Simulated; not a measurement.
A plane-wave DFT run (scalar-relativistic PAW potentials unless the input names others): input and command.

```yaml
crystal:
  lattice:
    - [-1.760949826, 1.760949826, 2.2145120992]
    - [1.760949826, -1.760949826, 2.2145120992]
    - [1.760949826, 1.760949826, -2.2145120992]
  atoms:
    - { symbol: Zr, position: [0.0, 0.0, 0.0] }
    - { symbol: H, position: [0.75, 0.25, 0.5] }
    - { symbol: H, position: [0.25, 0.75, 0.5] }
basis:
  ecutwfc: 500
  ecutrho_ratio: 2
kpoints:
  mp_grid: { grid: [16, 16, 16] }
hamiltonian:
  xc: r2scan
scf:
  occupations: { method: gaussian, width: 0.1 }
  max_iter: 60
output:
  forces: true
  eigenvalues: true
  stress: true
```

```bash
dft run input.yaml --threads 1 --pin off --max-ram 2560MiB --backend cpu --events-out ev --progress --plain --runs-dir out
```

Abridged log:
```
Warning: basis.ecutrho_ratio = 2 (ecutrho = 1000 eV) is below the records' recommended 2000 eV
settings of this run that can trade accuracy for cost: basis.ecutrho_ratio < 4. Do not mix this run's numbers with those of runs without the same settings; the input reference describes each key
Pseudopotentials: kind: paw
Pseudopotential: Zr, paw, valence charge 12, recommended cutoff 500 eV (meta_gga)
Pseudopotential: H, paw, valence charge 1, recommended cutoff 500 eV (meta_gga)
Functional definition: r2SCAN
Crystal: 3 atoms, lattice volume = 27.468 Å³
Basis set: ecut = 500 eV, 685 PW (Γ), exchange–correlation on 96×96×96 points (64 copies of the dense FFT grid, shifted against one another)
Bands: 11, of which v1, the nominal top of the filled ones, is band 7 counted from 1 (6 counted from 0)
Symmetry: 16 space group operations
Space group: I4/mmm (ITA 139), of the structure as read, at distance tolerance 3.0e-5 Å
k-points: 349 of 4096
Initial density: superposition of atomic densities (neutral atoms: chi_scale 0, normalization atom), corrected by the library's trained network
Initial wavefunctions: pseudopotential atomic-orbital guess
Functional: x = r2scan, c = r2scan; τ floored in thin density (d = 2e-4 eV/Å³)
SCF iter   1: F=—  HF=-4228.790105 eV  |F-HF|=—  |Δ(HF+E_count)|=         —  Δρ=7.77e-3  dr2=1.29e-2  dr2_τ=1.70e-2  ethr=1.77e-3  ⟨swp⟩=5.0  Hψ=20638  notcnv=0
SCF iter   2: F=—  HF=-4228.826398 eV  |F-HF|=—  |Δ(HF+E_count)|=   3.63e-2  Δρ=5.43e-3  dr2=6.13e-3  dr2_τ=7.15e-5  ethr=9.18e-5  ⟨swp⟩=2.4  Hψ=10286  notcnv=0  defer=1
SCF iter   3: F=—  HF=-4228.826839 eV  |F-HF|=—  |Δ(HF+E_count)|=   4.40e-4  Δρ=1.97e-3  dr2=8.77e-4  dr2_τ=3.09e-5  ethr=4.38e-5  ⟨swp⟩=2.1  Hψ=7105  notcnv=0  defer=1
SCF iter   4: F=—  HF=-4228.826868 eV  |F-HF|=—  |Δ(HF+E_count)|=   2.92e-5  Δρ=5.50e-4  dr2=6.57e-5  dr2_τ=7.52e-7  ethr=6.26e-6  ⟨swp⟩=2.0  Hψ=4894  notcnv=0  defer=1
SCF iter   5: F=—  HF=-4228.826875 eV  |F-HF|=—  |Δ(HF+E_count)|=   6.73e-6  Δρ=5.09e-5  dr2=3.86e-7  dr2_τ=5.05e-8  ethr=4.69e-7  ⟨swp⟩=2.1  Hψ=5462  notcnv=0  defer=1
SCF iter   6: F=—  HF=-4228.826875 eV  |F-HF|=—  |Δ(HF+E_count)|=   2.49e-7  Δρ=2.84e-5  dr2=1.51e-7  dr2_τ=6.12e-9  ethr=7.14e-10  ⟨swp⟩=6.3  Hψ=19168  notcnv=0
SCF iter   7: F=-4228.826875 eV  HF=-4228.826875 eV  |F-HF|=3.07e-10  |Δ(HF+E_count)|=   5.99e-8  Δρ=5.07e-6  dr2=5.45e-9  dr2_τ=2.47e-10  ethr=7.14e-10  ⟨swp⟩=4.3  Hψ=11457  notcnv=0
SCF 1 converged in 7 iterations: F = -4228.826875 eV  dr2 = 5.45e-9
SCF converged after 7 iterations
Free energy (F): -4228.826875 eV
Harris-Foulkes:  -4228.826875 eV  (|F-HF|=3.07e-10)
Internal energy: -4228.824531 eV  (E = F + TS)
E sigma→0 (E₀):  -4228.825703 eV
Entropy (-TS):   -0.002344 eV (-0.781 meV/atom)
Fermi energy:    13.151621 eV
--- Forces (eV/Å), atoms counted from 1 ---
  atom   1  Zr     0.00000000     0.00000000     0.00000000
  atom   2  H      0.00000000     0.00000000     0.00000000
  atom   3  H      0.00000000     0.00000000     0.00000000
--- Stress (GPa, compression-positive) ---
        0.003210       0.000000       0.000000
        0.000000       0.003210       0.000000
        0.000000       0.000000       0.021309
  P = ⅓ Tr σ = 0.0092 GPa (0.092 kbar)
settings of this run that can trade accuracy for cost: basis.ecutrho_ratio < 4. Do not mix this run's numbers with those of runs without the same settings; the input reference describes each key
```

One setting here is unusual or wrong in general: a density cutoff too low for products of the waves, which reach up to 4 times the waves' cutoff (basis.ecutrho_ratio: not typed → 2). For this cell it did little harm to the result: the run converged in 7 SCF iterations with an energy at zero smearing 0.01 meV/atom below the reference's, pressure 0.01 GPa, largest force 0.000 eV/Å, no gap on the mesh. A reference run on usual settings, whose relaxation ended at this geometry, converged, and the end of its own relaxation has pressure 0.01 GPa, largest force 0.000 eV/Å, no gap on the mesh.

The run took 28 s on 1 thread of Arm Neoverse V1 (shared host), peak memory 0.49 GiB.